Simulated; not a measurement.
**GeP: changes ranked by their effect on the pressure**

```xyz
2
Lattice="-1.7720 1.7720 2.7905 1.7720 -1.7720 2.7905 1.7720 1.7720 -2.7905" Properties=species:S:1:pos:R:3 pbc="T T T"
Ge    0.0000    0.0000    0.0000
P     0.0000    0.0000    2.3831
```

Atoms are numbered in the order listed.

The cell is COD entry 1528443, as deposited and not checked against the literature; nothing was relaxed.

Method: DFT, PBE, all-electron LAPW, scalar-relativistic.

Sampling and basis: a Γ-centred 14×14×16 k mesh, Fermi–Dirac smearing of 0.03 eV, basis error target 1 meV/atom, no spin polarisation; this mesh doesn't keep the crystal's whole symmetry, which leaves small spurious terms.

In this reference run the pressure is 3.1 GPa (positive in compression). Each change below is made alone, on the same k mesh, with fractional coordinates held unless an atom is moved; x, y and z are the Cartesian axes.

Question: One change shifts the pressure by -1.9 GPa. Which?
A. volume scaled by 0.98
B. volume scaled by 1.02
C. atom 1 (Ge) moved by (0.0000, 0.0000, 0.0800) Å
D. z strained by +1.5 % at fixed volume

Answer: B. The others give: volume scaled by 0.98, +2.0 GPa; atom 1 (Ge) moved by (0.0000, 0.0000, 0.0800) Å, +1.3 GPa; z strained by +1.5 % at fixed volume, +0.3 GPa.

Run times: 5 timed runs behind this (inputs of 2 atoms) took 2.2 to 4.4 min of wall time each (median 3.7 min), on one thread (processor not recorded). The program was a development build.
